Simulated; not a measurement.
NaCrO2 (R-3m): majority and minority states

The geometry is a structure from the Materials Project, held fixed and not relaxed.

Settings: PBE, 11×11×11 k mesh, Fermi–Dirac smearing of 0.05 eV. LAPW is all-electron LAPW. Site moments are integrated in spheres about the atoms. DFT+U (Dudarev's form): U = 3.0 eV on Cr d.

The input and its command:

```yaml
crystal:
  lattice:
    - [1.4954021916, 0.8633708578, 5.2541103959]
    - [-1.4954021916, 0.8633708578, 5.2541103959]
    - [0.0, -1.7267417157, 5.2541103959]
  atoms:
    - { symbol: Na, position: [0.5, 0.5, 0.5] }
    - { symbol: Cr, position: [0.0, 0.0, 0.0], spin: 3.0 }
    - { symbol: O, position: [0.26719628, 0.26719628, 0.26719628] }
    - { symbol: O, position: [0.73280372, 0.73280372, 0.73280372] }
magnetization:
  spin_polarized: true
kpoints:
  mp_grid: { grid: [11, 11, 11] }
scf:
  occupations: { method: fermi_dirac, width: 0.05 }
hamiltonian:
  xc: pbe
  pseudopotentials: { kind: all_electron, lapw: { basis_error: 0.001 } }
  hubbard: { sites: [{ species: Cr, l: d, u_eff: 3 }] }
output:
  forces: true
  stress: true
  eigenvalues: true
  hubbard: { sites: [{ species: Cr, l: d }] }
  populations: true
  dos: { projected: true, de: 0.1, e_range: [-10, 8] }
```

Command: `dft run input.yaml --threads 2 --pin off --max-ram 6144MiB --backend cpu --events-out ev --progress --plain --runs-dir out`

Task: Give the density of states by spin, smoothed by a Gaussian of 0.15 eV.

Result: 
```json
{"E − E_F (eV)": "-7.00", "majority (states/eV/cell)": "1.28", "minority (states/eV/cell)": "0.00"}
{"E − E_F (eV)": "-6.70", "majority (states/eV/cell)": "0.82", "minority (states/eV/cell)": "0.12"}
{"E − E_F (eV)": "-6.40", "majority (states/eV/cell)": "1.31", "minority (states/eV/cell)": "0.61"}
{"E − E_F (eV)": "-6.10", "majority (states/eV/cell)": "1.29", "minority (states/eV/cell)": "1.30"}
{"E − E_F (eV)": "-5.80", "majority (states/eV/cell)": "1.08", "minority (states/eV/cell)": "2.25"}
{"E − E_F (eV)": "-5.50", "majority (states/eV/cell)": "1.89", "minority (states/eV/cell)": "1.84"}
{"E − E_F (eV)": "-5.20", "majority (states/eV/cell)": "1.77", "minority (states/eV/cell)": "0.68"}
{"E − E_F (eV)": "-4.90", "majority (states/eV/cell)": "1.64", "minority (states/eV/cell)": "1.41"}
{"E − E_F (eV)": "-4.60", "majority (states/eV/cell)": "1.50", "minority (states/eV/cell)": "2.71"}
{"E − E_F (eV)": "-4.30", "majority (states/eV/cell)": "1.53", "minority (states/eV/cell)": "2.10"}
{"E − E_F (eV)": "-4.00", "majority (states/eV/cell)": "1.22", "minority (states/eV/cell)": "1.70"}
{"E − E_F (eV)": "-3.70", "majority (states/eV/cell)": "1.12", "minority (states/eV/cell)": "1.81"}
{"E − E_F (eV)": "-3.40", "majority (states/eV/cell)": "0.96", "minority (states/eV/cell)": "1.45"}
{"E − E_F (eV)": "-3.10", "majority (states/eV/cell)": "0.97", "minority (states/eV/cell)": "1.35"}
{"E − E_F (eV)": "-2.80", "majority (states/eV/cell)": "2.01", "minority (states/eV/cell)": "0.61"}
{"E − E_F (eV)": "-2.50", "majority (states/eV/cell)": "2.06", "minority (states/eV/cell)": "0.04"}
{"E − E_F (eV)": "-2.20", "majority (states/eV/cell)": "1.91", "minority (states/eV/cell)": "0.00"}
{"E − E_F (eV)": "-1.90", "majority (states/eV/cell)": "2.28", "minority (states/eV/cell)": "0.00"}
{"E − E_F (eV)": "-1.60", "majority (states/eV/cell)": "1.58", "minority (states/eV/cell)": "0.00"}
{"E − E_F (eV)": "-1.30", "majority (states/eV/cell)": "0.18", "minority (states/eV/cell)": "0.00"}
{"E − E_F (eV)": "-1.00", "majority (states/eV/cell)": "0.00", "minority (states/eV/cell)": "0.00"}
{"E − E_F (eV)": "-0.70", "majority (states/eV/cell)": "0.00", "minority (states/eV/cell)": "0.00"}
{"E − E_F (eV)": "-0.40", "majority (states/eV/cell)": "0.00", "minority (states/eV/cell)": "0.00"}
{"E − E_F (eV)": "-0.10", "majority (states/eV/cell)": "0.00", "minority (states/eV/cell)": "0.00"}
{"E − E_F (eV)": "0.20", "majority (states/eV/cell)": "0.00", "minority (states/eV/cell)": "0.00"}
{"E − E_F (eV)": "0.50", "majority (states/eV/cell)": "0.00", "minority (states/eV/cell)": "0.00"}
{"E − E_F (eV)": "0.80", "majority (states/eV/cell)": "0.00", "minority (states/eV/cell)": "0.00"}
{"E − E_F (eV)": "1.10", "majority (states/eV/cell)": "0.01", "minority (states/eV/cell)": "0.00"}
{"E − E_F (eV)": "1.40", "majority (states/eV/cell)": "0.25", "minority (states/eV/cell)": "0.00"}
{"E − E_F (eV)": "1.70", "majority (states/eV/cell)": "1.28", "minority (states/eV/cell)": "0.05"}
{"E − E_F (eV)": "2.00", "majority (states/eV/cell)": "2.78", "minority (states/eV/cell)": "0.58"}
{"E − E_F (eV)": "2.30", "majority (states/eV/cell)": "2.14", "minority (states/eV/cell)": "1.43"}
{"E − E_F (eV)": "2.60", "majority (states/eV/cell)": "0.21", "minority (states/eV/cell)": "1.54"}
{"E − E_F (eV)": "2.90", "majority (states/eV/cell)": "0.00", "minority (states/eV/cell)": "1.68"}
{"E − E_F (eV)": "3.20", "majority (states/eV/cell)": "0.02", "minority (states/eV/cell)": "4.01"}
{"E − E_F (eV)": "3.50", "majority (states/eV/cell)": "0.04", "minority (states/eV/cell)": "3.00"}
{"E − E_F (eV)": "3.80", "majority (states/eV/cell)": "0.05", "minority (states/eV/cell)": "3.35"}
{"E − E_F (eV)": "4.10", "majority (states/eV/cell)": "0.07", "minority (states/eV/cell)": "1.08"}
{"E − E_F (eV)": "4.40", "majority (states/eV/cell)": "0.09", "minority (states/eV/cell)": "0.11"}
```
Site moments (μB): Na1 0.00, Cr2 2.75, O3 -0.01, O4 -0.01. Cell moment 3.00 μB.

Löwdin populations of d and f shells (filled inner shells left out):

```
 shell    up  down
Cr2 3d  3.65  0.72
```

None of this fixes the real material's magnetic order: only patterns that fit the cell were computed, at zero temperature, with a functional that can overstate moments.

Time and hardware: the run behind this (4 atoms in its input) needed 2.1 min of wall time on 2 threads of Arm Neoverse V1, with a peak memory of 1.4 GiB. The host was shared, and the program was a development build.
